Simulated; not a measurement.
# Several inputs for K2TeBr6

Cell: a structure deposited in the COD, ions relaxed with PBE at fixed cell.

Space group Fm-3m (No. 225); a = 10.7800 Å.

```
site  Wyckoff  site symmetry       x       y       z
   K       8c           -43m  0.2500  0.2500  0.2500
  Te       4a           m-3m  0.0000  0.0000  0.0000
  Br      24e           4m.m  0.2524  0.5000  0.5000
```

One atom of each set is listed; the run and its k-mesh use a cell of 9 atoms with edges of 7.62, 7.62, 7.62 Å.

Reference run. All values are calculated (DFT, PBE, plane waves and PAW, scalar-relativistic, 420 eV cutoff, Γ-centred 5×5×5 k-points, Fermi–Dirac smearing 0.02 eV), not measured.

It gives V_zz (10²¹ V/m²) Br 36.2 (η 0.00), among others. Each of these runs changes the input as listed (caps on SCF iterations aside):

A. total_charge: not typed → 10
B. basis.xc_grid: not typed → 2; scf.occupations.width: 0.02 → 0.001

Task: How does each run end, and how far do the gradients move?

Result: 

```json
{"run": "A", "Br V_zz (η)": "7.78 (0.00)", "largest change of a gradient tensor, all atoms": "28", "note": "converged; cell charge +10 on a uniform background; no gap left"}
{"run": "B", "Br V_zz (η)": "36.2 (0.00)", "largest change of a gradient tensor, all atoms": "0.00", "note": "converged"}
```

Run A moves them most, on Br (V_zz from 36.2 to 7.78). Run A holds a charge that the system can't hold, so its numbers aren't properties of the crystal.

On the reference run: Without spin–orbit coupling the gradients at and beside Te can be off by some per cent, at some sites by more.

Timing: 3 timed runs behind this (inputs of 9 atoms) needed 16 to 34 s of wall time each, on one thread of Arm Neoverse V1. Launch command: `dft run input.yaml --threads 1 --pin off --max-ram 2560MiB --backend cpu --events-out ev --progress --plain --runs-dir out`. The hosts were shared, and the program was a development build.
